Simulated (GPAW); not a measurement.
# Cr (Im-3m) in GPAW: further runs, part 2 of 3

GPAW 26.7.0. The steps go on from the part before.

**3. Band structure, LDA, collinear spin, ferromagnetic start**

Contents of run.py:

```python
from ase import Atoms
from ase.dft.bandgap import bandgap
from ase.io import write
from ase.units import Bohr, GPa
from gpaw import GPAW, PW
from gpaw.elf import elf_from_dft_calculation

atoms = Atoms(['Cr'],
              cell=[[-1.4844496776, 1.4844496776, 1.4844496776],
                    [1.4844496776, -1.4844496776, 1.4844496776],
                    [1.4844496776, 1.4844496776, -1.4844496776]],
              scaled_positions=[[0.0, 0.0, 0.0]],
              pbc=True)
atoms.set_initial_magnetic_moments([3.0])

calc = GPAW(mode=PW(600),
            xc='LDA',
            kpts={'size': (12, 12, 12), 'gamma': True},
            occupations={'name': 'fermi-dirac', 'width': 0.05},
            nbands=11,
            convergence={'density': 1e-05, 'energy': 1e-05},
            maxiter=150,
            txt='gpaw.txt')
atoms.calc = calc
energy = atoms.get_potential_energy()
forces = atoms.get_forces()
stress = atoms.get_stress()
calc.write('gs.gpw')
write('result.traj', atoms)
print(f'Energy: {energy:.6f} eV')
print('Forces (eV/A):')
print(forces.round(4))
print('Stress (GPa):', (stress / GPa).round(3))
print('Moments:', calc.get_magnetic_moments().round(3))
print('Fermi level:', round(calc.get_fermi_level(), 4), 'eV')
print(f'Gap: {bandgap(calc)[0]:.4f} eV, direct: {bandgap(calc, direct=True)[0]:.4f} eV')

# fields on the real-space grid
write('density.cube', atoms, data=calc.get_pseudo_density() * Bohr**3)
write('potential.cube', atoms, data=calc.get_electrostatic_potential())
write('spin.cube', atoms, data=(calc.get_pseudo_density(spin=0) - calc.get_pseudo_density(spin=1)) * Bohr**3)
write('elf.cube', atoms, data=elf_from_dft_calculation(calc).data)

path = atoms.cell.bandpath('GHNGPH,PN', npoints=100, eps=1e-4)
bs_calc = calc.fixed_density(kpts=path, symmetry='off', nbands=18,
                             convergence={'bands': 'CBM+6.0', 'eigenstates': 1e-6}, txt='bands.txt')
bs = bs_calc.band_structure()
bs.write('bs.json')
print(f'Gap on the path: {bandgap(bs_calc)[0]:.4f} eV')
```

Potentials or basis: the program's PAW data sets (release 1.2.1) made for this functional, pw.

Launch:

```sh
OMP_NUM_THREADS=1 python run.py
```

gpaw.txt:

```text
__  _  _
 | _ |_)|_||  |
 |__||  | ||/\| - 26.7.0

Input parameters:
  mode=PW(ecut=600.0),
  convergence={'density': 1e-05, 'energy': 1e-05},
  kpts=MonkhorstPack(size=(12, 12, 12), gamma=True),
  maxiter=150,
  nbands=11,
  occupations=Occupations(name='fermi-dirac', width=0.05),
  xc=XC(name='LDA')

Diagonalizing LCAO Hamiltonian
Converting LCAO to pw mode

       Cr

Atoms  # Å, Bohr magnetons
|   | symbol |        x |        y |        z |    initial magnetic moments |
|---|--------|----------|----------|----------|-----------------------------|
| 0 |     Cr | 0.000000 | 0.000000 | 0.000000 | ( 0.0000,  0.0000,  3.0000) |

Unit cell  # Å
| periodic |         x |         y |         z |  lengths |     angles |
|----------|-----------|-----------|-----------|----------|------------|
|      yes | -1.484450 |  1.484450 |  1.484450 | 2.571142 | 109.471221 |
|      yes |  1.484450 | -1.484450 |  1.484450 | 2.571142 | 109.471221 |
|      yes |  1.484450 |  1.484450 | -1.484450 | 2.571142 | 109.471221 |

Number of symmetries: 48
Symmetry operations  # r_c * U_cc + t_c -> r_c
|    | kind |            matrix            |
|----|------|------------------------------|
|  0 |  σ   |  1, 1, 1,  0, 0,-1,  0,-1, 0 |
|  1 |  C4  |  1, 1, 1,  0, 0,-1, -1, 0, 0 |
|  2 |  C2  |  1, 1, 1,  0,-1, 0,  0, 0,-1 |
|  3 |  S6  |  1, 1, 1,  0,-1, 0, -1, 0, 0 |
|  4 |  S6  |  1, 1, 1, -1, 0, 0,  0, 0,-1 |
|  5 |  C4  |  1, 1, 1, -1, 0, 0,  0,-1, 0 |
|  6 |  E   |  1, 0, 0,  0, 1, 0,  0, 0, 1 |
|  7 |  σ   |  1, 0, 0,  0, 1, 0, -1,-1,-1 |
|  8 |  σ   |  1, 0, 0,  0, 0, 1,  0, 1, 0 |
|  9 |  C3  |  1, 0, 0,  0, 0, 1, -1,-1,-1 |
| 10 |  C3  |  1, 0, 0, -1,-1,-1,  0, 1, 0 |
| 11 |  σ   |  1, 0, 0, -1,-1,-1,  0, 0, 1 |
| 12 |  σ   |  0, 1, 0,  1, 0, 0,  0, 0, 1 |
| 13 |  C2  |  0, 1, 0,  1, 0, 0, -1,-1,-1 |
| 14 |  C3  |  0, 1, 0,  0, 0, 1,  1, 0, 0 |
| 15 |  S4  |  0, 1, 0,  0, 0, 1, -1,-1,-1 |
| 16 |  S4  |  0, 1, 0, -1,-1,-1,  1, 0, 0 |
| 17 |  C3  |  0, 1, 0, -1,-1,-1,  0, 0, 1 |
| 18 |  C3  |  0, 0, 1,  1, 0, 0,  0, 1, 0 |
| 19 |  S4  |  0, 0, 1,  1, 0, 0, -1,-1,-1 |
| 20 |  σ   |  0, 0, 1,  0, 1, 0,  1, 0, 0 |
| 21 |  C3  |  0, 0, 1,  0, 1, 0, -1,-1,-1 |
| 22 |  C2  |  0, 0, 1, -1,-1,-1,  1, 0, 0 |
| 23 |  S4  |  0, 0, 1, -1,-1,-1,  0, 1, 0 |
| 24 |  C4  |  0, 0,-1,  1, 1, 1,  0,-1, 0 |
| 25 |  σ   |  0, 0,-1,  1, 1, 1, -1, 0, 0 |
| 26 |  S6  |  0, 0,-1,  0,-1, 0,  1, 1, 1 |
| 27 |  C2  |  0, 0,-1,  0,-1, 0, -1, 0, 0 |
| 28 |  C4  |  0, 0,-1, -1, 0, 0,  1, 1, 1 |
| 29 |  S6  |  0, 0,-1, -1, 0, 0,  0,-1, 0 |
| 30 |  S6  |  0,-1, 0,  1, 1, 1,  0, 0,-1 |
| 31 |  C4  |  0,-1, 0,  1, 1, 1, -1, 0, 0 |
| 32 |  C4  |  0,-1, 0,  0, 0,-1,  1, 1, 1 |
| 33 |  S6  |  0,-1, 0,  0, 0,-1, -1, 0, 0 |
| 34 |  σ   |  0,-1, 0, -1, 0, 0,  1, 1, 1 |
| 35 |  C2  |  0,-1, 0, -1, 0, 0,  0, 0,-1 |
| 36 |  C2  | -1, 0, 0,  1, 1, 1,  0, 0,-1 |
| 37 |  S6  | -1, 0, 0,  1, 1, 1,  0,-1, 0 |
| 38 |  S6  | -1, 0, 0,  0, 0,-1,  1, 1, 1 |
| 39 |  C2  | -1, 0, 0,  0, 0,-1,  0,-1, 0 |
| 40 |  C2  | -1, 0, 0,  0,-1, 0,  1, 1, 1 |
| 41 |  i   | -1, 0, 0,  0,-1, 0,  0, 0,-1 |
| 42 |  S4  | -1,-1,-1,  1, 0, 0,  0, 1, 0 |
| 43 |  C3  | -1,-1,-1,  1, 0, 0,  0, 0, 1 |
| 44 |  C3  | -1,-1,-1,  0, 1, 0,  1, 0, 0 |
| 45 |  σ   | -1,-1,-1,  0, 1, 0,  0, 0, 1 |
| 46 |  S4  | -1,-1,-1,  0, 0, 1,  1, 0, 0 |
| 47 |  C2  | -1,-1,-1,  0, 0, 1,  0, 1, 0 |

BZ-sampling:
  Number of BZ points: 1728
  Number of IBZ points: 72

  Monkhorst-Pack size: [12, 12, 12]
  Monkhorst-Pack shift: [0.041666666666666664, 0.041666666666666664, 0.041666666666666664]

K-points  # in reciprocal-cell coordinates
|     |                                coordinates |     weight |
|-----|--------------------------------------------|------------|
|   0 | ( -0.00000000,  -0.00000000,  -0.00000000) | 0.00057870 |
|   1 | (  0.08333333,  -0.00000000,  -0.00000000) | 0.00694444 |
|   2 | (  0.08333333,   0.08333333,  -0.08333333) | 0.00347222 |
|   3 | (  0.16666667,  -0.00000000,  -0.08333333) | 0.01388889 |
|   4 | (  0.16666667,  -0.00000000,  -0.00000000) | 0.00694444 |
|   5 | (  0.16666667,   0.08333333,  -0.08333333) | 0.01388889 |
|   6 | (  0.16666667,   0.16666667,  -0.16666667) | 0.00347222 |
|   7 | (  0.25000000,  -0.08333333,  -0.08333333) | 0.00462963 |
|   8 | (  0.25000000,  -0.00000000,  -0.08333333) | 0.02777778 |
|   9 | (  0.25000000,  -0.00000000,  -0.00000000) | 0.00694444 |
| ... |                                            |            |
|  71 | (  0.50000000,   0.50000000,   0.50000000) | 0.00057870 |

Plane wave coefficients: 466
Cutoff: 600.0 eV

Spin-components: 2 (collinear spins)
Bands:           11
Projectors:      6
Spin-degeneracy: 1
Datatype:        complex128

Parallelization:
  kpt:    1
  domain: 1
  band:   1

Density:
  Valence electrons: 6.0
  Components: 2
  Grid points: [15 15 15]
  Charge: 0.0  # |e|

Potential:
  Grid points: [15 15 15]

species:
  Cr:
    name:    Chromium
    Z:       24.0
    valence: 6
    core:    18
    charge:  0.0  # [|e|]
    compensation charges:
      type: gauss
      rc: 0.35  # [Å]
      lmax: 2
    cutoffs:
      filter: 2.14  # [Å]
      core: 3.04  # [Å]
    projectors
    | kind |    occ | energy [eV] | rcut [Å] |
    |------|--------|-------------|----------|
    |   4s |  1.000 |      -4.191 |    1.164 |
    |   4p |  0.000 |      -1.079 |    1.217 |
    |   3d |  5.000 |      -3.128 |    1.111 |
    |    s |        |      23.021 |    1.164 |
    |    p |        |      26.132 |    1.217 |
    |    d |        |      24.083 |    1.111 |

    Using partial waves for Cr as LCAO basis

Reference energy: -28526.683362  # eV

eigensolver:
  PPCG
  Converge bands: occupied
  niter=2

density mixing:
  MSR1-Mixer
  Pratt-step length: 0.05
  Maximum mixing coefficient: 0.75
  Old densities: 10
  SVD Regularization: 0.005
  Good broyden scale: 1.0
  Trust region scale: 1.0
  Backstep threshold: 4.0
  History deletion threshold: 6.0
  Fourier metric: weight=20.0, sigma=0.015

occupation numbers:
  Fermi-Dirac:
    width: 0.0500  # eV

poisson solver:
  ecut: 4800.0  # eV

xc functional:
  name: None

convergence criteria:
- Maximum integral of absolute [dens]ity change: 1e-05 electrons / valence electron
- Maximum [total energy] change in last 3 cyles: 1e-05 eV / valence electron
- Maximum integral of absolute [eigenst]ate change: 4e-08 eV^2 / valence electron
maximum number of iterations: 150

SCF iterations
|iter     | |      energy | eigst |  dens |  magmom |
|---------|-|-------------|-------|-------|---------|
|iter:   1| |   -9.369676 | +0.02 |       |  +2.9980|
|iter:   2| |   -9.402389 | -2.26 | -0.44 |  +2.9118|
|iter:   3| |  -10.124849 | -1.65 | -0.46 |  +1.0458|
|iter:   4| |  -10.229313 | -1.24 | -0.81 |  -0.3733|
|iter:   5| |  -10.221697 | -2.34 | -1.05 |  -0.3387|
|iter:   6| |  -10.235302 | -2.38 | -1.21 |  +0.0891|
|iter:   7| |  -10.236552 | -3.57 | -1.77 |  +0.0161|
|iter:   8| |  -10.236515 | -4.40 | -2.33 |  +0.0109|
|iter:   9| |  -10.236538c| -4.99 | -2.68 |  -0.0028|
|iter:  10| |  -10.236538c| -6.76 | -3.33 |  +0.0001|
|iter:  11| |  -10.236538c| -7.55c| -4.16 |  -0.0004|
|iter:  12| |  -10.236538c| -8.20c| -4.23 |  -0.0000|
|iter:  13| |  -10.236538c| -8.98c| -5.40c|  -0.0000|

Converged in 13 steps
Energy contributions relative to reference atoms: (reference = -28526.683362)

Energy contributions:
  Kinetic:         -23.205317
  Coulomb:          15.716593
  Zero:              0.084528
  External:          0.000000
  Xc:               -2.829528
  Entropy:          -0.005629
  Spinorbit:         0.000000
  ----------------------------
  Free energy:     -10.239352
  Extrapolated:    -10.236538

dipole moment: (-3.688537, -3.688537, -3.688537)  # |e|*Ang

Total magnetic moment: (0.000000, 0.000000, -0.000000)

Local magnetic moments
|        x |        y |        z |
|----------|----------|----------|
| 0.000000 | 0.000000 | 0.000001 |  # Cr   0

Fermi level: 9.185
Eigenvalues  # (at kpt = [-0.000, -0.000, -0.000])
| band index |      eig [eV] | occ [0-1] |      eig [eV] | occ [0-1] |
|------------|---------------|-----------|---------------|-----------|
|          0 |         1.928 |     1.000 |         1.928 |     1.000 |
|          1 |         8.444 |     1.000 |         8.444 |     1.000 |
|          2 |         8.444 |     1.000 |         8.444 |     1.000 |
|          3 |         8.444 |     1.000 |         8.444 |     1.000 |
|          4 |        10.101 |     0.000 |        10.101 |     0.000 |
|          5 |        10.101 |     0.000 |        10.101 |     0.000 |
|          6 |        15.141 |     0.000 |        15.141 |     0.000 |
|          7 |        18.547 |     0.000 |        18.547 |     0.000 |
|          8 |        18.547 |     0.000 |        18.547 |     0.000 |
|          9 |        18.547 |     0.000 |        18.547 |     0.000 |
|         10 |        31.514 |     0.000 |        31.514 |     0.000 |

No gap
No difference between direct/indirect transitions

Forces  # eV/Ang
|       x |        y |       z |
|---------|----------|---------|
| 0.00000 | -0.00000 | 0.00000 |  # Cr   0

Stress tensor  # eV/Ang^3
|        x |         y |         z |
|----------|-----------|-----------|
| 0.245170 |  0.000000 |  0.000000 |
| 0.000000 |  0.245170 | -0.000000 |
| 0.000000 | -0.000000 |  0.245170 |

# Writing to gs.gpw (mode='')
```

It took 54 s on 1 thread of Intel Xeon Platinum 8259CL at 2.50GHz (Skylake/Cascade Lake), shared host; peak memory 0.18 GiB.

What came out:

| Quantity | Value |
| --- | --- |
| Free energy | -10.2394 eV |
| Pressure | -39.3 GPa |
| Band gap along the path | none (metal or under the smearing width) |
| Net moment | 0.00 μB per cell |

Levels at the corners of the path, in eV from the Fermi level:
Spin up:
```tsv
point	band 1	band 2	band 3	band 4	band 5	band 6
Γ	-7.26	-0.74	-0.74	-0.74	0.92	0.92
H	-3.58	-3.58	2.07	2.07	2.07	5.87
N	-3.78	-2.02	0.92	1.02	1.17	2.40
Γ	-7.26	-0.74	-0.74	-0.74	0.92	0.92
P	-1.96	-1.96	-1.96	1.22	1.22	5.86
H	-3.58	-3.58	2.07	2.07	2.07	5.87
P	-1.96	-1.96	-1.96	1.22	1.22	5.86
N	-3.78	-2.02	0.92	1.02	1.17	2.40
```
Spin down:
| point | band 1 | band 2 | band 3 | band 4 | band 5 | band 6 | band 7 |
| --- | --- | --- | --- | --- | --- | --- | --- |
| Γ | -7.26 | -0.74 | -0.74 | -0.74 | 0.92 | 0.92 | 5.96 |
| H | -3.58 | -3.58 | 2.07 | 2.07 | 2.07 | 5.87 | 8.64 |
| N | -3.78 | -2.02 | 0.92 | 1.02 | 1.17 | 2.40 | 5.88 |
| Γ | -7.26 | -0.74 | -0.74 | -0.74 | 0.92 | 0.92 | 5.96 |
| P | -1.96 | -1.96 | -1.96 | 1.22 | 1.22 | 5.86 | 8.69 |
| H | -3.58 | -3.58 | 2.07 | 2.07 | 2.07 | 5.87 | 8.64 |
| P | -1.96 | -1.96 | -1.96 | 1.22 | 1.22 | 5.86 | 8.69 |
| N | -3.78 | -2.02 | 0.92 | 1.02 | 1.17 | 2.40 | 5.88 |

Caveat: the starting moments collapsed, and a magnetic state may lie lower; the pressure on the cell as given is tens of GPa.

[end of part 2 of 3]
